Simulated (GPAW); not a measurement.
Te2Mo:

```
Te Mo
1.0
     3.51820    0.00000    0.00000
    -1.75910    3.04685    0.00000
     0.00000    0.00000   13.97360
Te Mo
4 2
Direct
  0.66667 0.33333 0.37900
  0.33333 0.66667 0.87900
  0.66667 0.33333 0.12100
  0.33333 0.66667 0.62100
  0.66667 0.33333 0.75000
  0.33333 0.66667 0.25000
```

| Quantity | Value |
| --- | --- |
| Program | GPAW 26.7.0 |
| Task | relaxation of cell and atoms |
| Functional | revPBE |
| Potentials or basis | the program's PAW data sets (release 1.2.1) made for this functional |
| Cutoff | 600 eV |
| Basis | pw |
| k mesh | 5 × 5 × 2 |
| Occupations | fermi-dirac, width 0.05 eV |
| Spin | no spin polarisation |

At the start: pressure 3.8 GPa; volume 24.96 Å³/atom.

**Question.** Where does the relaxation end?

**Answer.** Over 20 steps the energy falls by 44.9 meV/atom and the volume is 36.15 Å³/atom (+44.8 %); space group P6_3/mmc (No. 194, to 0.05 Å).

The path:
```
step  energy change (eV)  largest force (eV/Å)  pressure (GPa)  volume (Å³)
   1              0.0000                0.1760            3.80       149.79
   2             -0.0153                0.0806            3.21       150.42
   3             -0.0510                0.2802            0.85       153.48
   4             -0.0579                0.3130            0.48       154.34
   5             -0.0870                0.3203           -0.59       158.42
   6             -0.1023                0.1985           -0.67       160.85
   7             -0.1088                0.0508           -0.27       161.72
   8             -0.1111                0.0121            0.02       161.64
   9             -0.1153                0.0887            0.44       161.47
  10             -0.1238                0.1720            0.94       161.67
  11             -0.1413                0.2512            1.48       163.16
  12             -0.1703                0.2620            1.68       167.36
  13             -0.1969                0.2143            1.46       172.67
  14             -0.2198                0.1649            1.12       178.69
  15             -0.2378                0.1247            0.81       185.10
  16             -0.2510                0.0938            0.56       191.73
  17             -0.2600                0.0583            0.33       198.56
  18             -0.2655                0.0331            0.16       205.57
  19             -0.2685                0.0184            0.07       212.69
  20             -0.2695                0.0007            0.01       216.91
```

Final structure:
```yaml
crystal:
  lattice:
    - [3.57574, 0.00000, 0.00000]
    - [-1.78787, 3.09668, 0.00000]
    - [0.00000, 0.00000, 19.58936]
  atoms:
    - { symbol: Te, position: [0.66667, 0.33333, 0.34215] }
    - { symbol: Te, position: [0.33333, 0.66667, 0.84214] }
    - { symbol: Te, position: [0.66667, 0.33333, 0.15786] }
    - { symbol: Te, position: [0.33333, 0.66667, 0.65785] }
    - { symbol: Mo, position: [0.66667, 0.33333, 0.75000] }
    - { symbol: Mo, position: [0.33333, 0.66667, 0.25000] }
```

Caveat: the k mesh is coarse; the real-space grid changes only in steps as the cell moves; the volume moved by over 15 % at a fixed basis, so the end points are rough; this functional lacks dispersion, which binds the layers, so the pressure and a relaxed spacing across them are unreliable, and here the layers came unbound; the volume moved by +45 % from the deposited cell, more than functionals usually miss.

Run time: the revPBE cell relaxation behind this (6 atoms in its input) took 26 min (wall time) on one thread of Arm Neoverse V1. The host was shared with other jobs.
